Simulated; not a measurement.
Runs of the program on NiTe2 (Melonite). The structure is trigonal, space group P-3m1 (No. 164). The conventional cell has a = 3.861 Å, b = 3.861 Å, c = 5.297 Å, α = 90.00°, β = 90.00°, γ = 120.00°. Around Te (site symmetry 3m) lie 3 Ni at 2.59 Å. Around Ni (site symmetry -3m) lie 6 Te at 2.59 Å.

| task | level | U | cell | cutoff (eV) | points for each segment of the path | hubbard projectors | double counting | gap on the mesh (eV) | pressure (GPa) | moment (μB) | relaxed volume (Å³/atom) | largest force (eV/Å) |
| --- | --- | --- | --- | --- | --- | --- | --- | --- | --- | --- | --- | --- |
| band structure | r2SCAN+U | Ni d U = 4 eV | as given | 500 | 14 | ortho-atomic (the default) | fll (the default) | none | (a) | 0.42 | - | 0.05 |
| band structure | r2SCAN+U | Ni d U = 5 eV | as given | 500 | 14 | ortho-atomic (the default) | fll (the default) | none | 2.8 | 0.45 | - | (b) |
| relaxation of cell and atoms | LDA | - | relaxed | 420 | - | - | - | none | 0.0 | 0.00 | (c) | 0.01 |
| relaxation of cell and atoms | r2SCAN | - | relaxed | 500 | - | - | - | none | 0.0 | 0.00 | 23.58 | - |
| relaxation of cell and atoms | r2SCAN+D3(BJ) | - | relaxed | 500 | - | - | - | none | 0.0 | 0.21 | 22.41 | - |
| relaxation of cell and atoms | PBEsol | - | relaxed | 420 | - | - | - | none | 0.0 | 0.00 | 21.76 | - |
| relaxation of cell and atoms | PBEsol+D3(BJ) | - | relaxed | 420 | - | - | - | none | 0.0 | 0.00 | 20.71 | - |

Alike in all rows: potentials or basis built-in PAW; spin collinear, ferromagnetic start; k mesh 8 × 8 × 5; smearing fermi-dirac 0.05 eV.

Q: Estimate the missing entries.

A: (a) 1.9; (b) 0.19; (c) 21.23.

Caveats: the PAW data sets come from PBE, with cores solved anew for the run's functional, which leaves a small shift of forces and pressure; the plane-wave basis is chosen anew once the cell has moved, so the energies of steps on either side of that aren't comparable (some runs); the magnetic or orbital state may not be the lowest (some runs); a cell with one magnetic atom can't hold antiferromagnetic order, which such compounds often take (some runs); the U is typed as a test and isn't derived for this compound (some runs); pairwise dispersion overbinds metals, which lowers pressure and volume (some runs).

A k mesh can miss the band edges, and the runs leave out spin-orbit coupling on Te.

A gap of «none» marks a metal or a gap under the smearing width.

Not every run made on this cell is shown here.

Wall-clock times with 3 atoms in the input: LDA cell relaxation, 10 s; PBEsol cell relaxation, 18 s; PBEsol+D3(BJ) cell relaxation, 22 s; r2SCAN+U band structure (2 runs), 38 to 40 s each; r2SCAN+D3(BJ) cell relaxation, 1.8 min; r2SCAN cell relaxation, 3.6 min. They ran on 2 threads of various AMD EPYC, Arm Neoverse and Intel Xeon processors. Launch command: `dft run input.yaml --threads 2 --pin off --max-ram 5632MiB --backend cpu --events-out ev --progress --plain --runs-dir out`. The times give a sense of scale, and aren't a controlled comparison. The hosts were shared, and the program was a development build.
